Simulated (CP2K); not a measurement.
Runs of CP2K 2026.2 on TiClO. It takes space group Pmmn (No. 59, orthorhombic). The conventional cell has a = 3.380 Å, b = 3.790 Å, c = 8.030 Å, α = 90.00°, β = 90.00°, γ = 90.00°. Ti (site symmetry mm2) has 2 O at 1.95 Å as nearest neighbours. Cl (site symmetry mm2) is surrounded by 2 Ti at 2.32 Å. O (site symmetry mm2) has 2 Ti at 1.95 Å as nearest neighbours. 

| level | cutoff of the non-local correlation (Ry) | cutoff radius of the dispersion sum (A) | gap on the mesh (eV) | pressure (GPa) | largest force (eV/Å) |
| --- | --- | --- | --- | --- | --- |
| PBE+rVV10 | 300 | - | none | 1.5 | 1.64 |
| PBE+D3(BJ)+ATM | - | 20 | none | 0.4 | 1.62 |
| PBE+D3(BJ) | - | 20 | none | (a) | 1.62 |
| PBE+D2 | - | 20 | none | 0.9 | 1.56 |
| PBE+D4 | - | 20 | none | 0.6 | (b) |
| PBE+D3 | - | 20 | none | 1.0 | 1.57 |
| PBE | - | - | none | 2.6 | 1.60 |

Alike in all rows: task single point; potentials or basis POTENTIAL_UZH Ti GTH-PBE-q12, Cl GTH-PBE-q7, O GTH-PBE-q6; DZVP-MOLOPT-PBE-GTH basis; no spin polarisation; cell as given; k mesh 8 × 7 × 4; smearing fermi-dirac 0.05 eV.

Question: Estimate the missing entries.

Answer: (a) 0.2; (b) 1.63.

Caveats: the cell's inner coordinates are idealised or old, which leaves forces on the atoms; the basis of atomic orbitals isn't converged, which shifts pressures, moduli and gaps; semilocal functionals often make such compounds metallic where correlation or magnetic order opens a gap, which also shifts bond lengths; this functional lacks dispersion, which binds the layers, so the pressure and a relaxed spacing across them are unreliable (some runs).

A gap of «none» marks a metal or a gap under the smearing width.

Time and hardware: 7 timed runs behind this (inputs of 6 atoms) needed 52 to 74 s of wall time each (median 56 s), on one thread of Arm Neoverse V2. Of these: PBE+D2 single point, 52 s; PBE+D3 single point, 52 s; PBE single point, 53 s; PBE+D3(BJ) single point, 56 s; PBE+D4 single point, 56 s. Launch command: `OMP_NUM_THREADS=1 cp2k.psmp -i ticlo_scf.inp -o ticlo_scf.out`. Each time covers all that its run computed. The hosts were shared, so the times are rough.
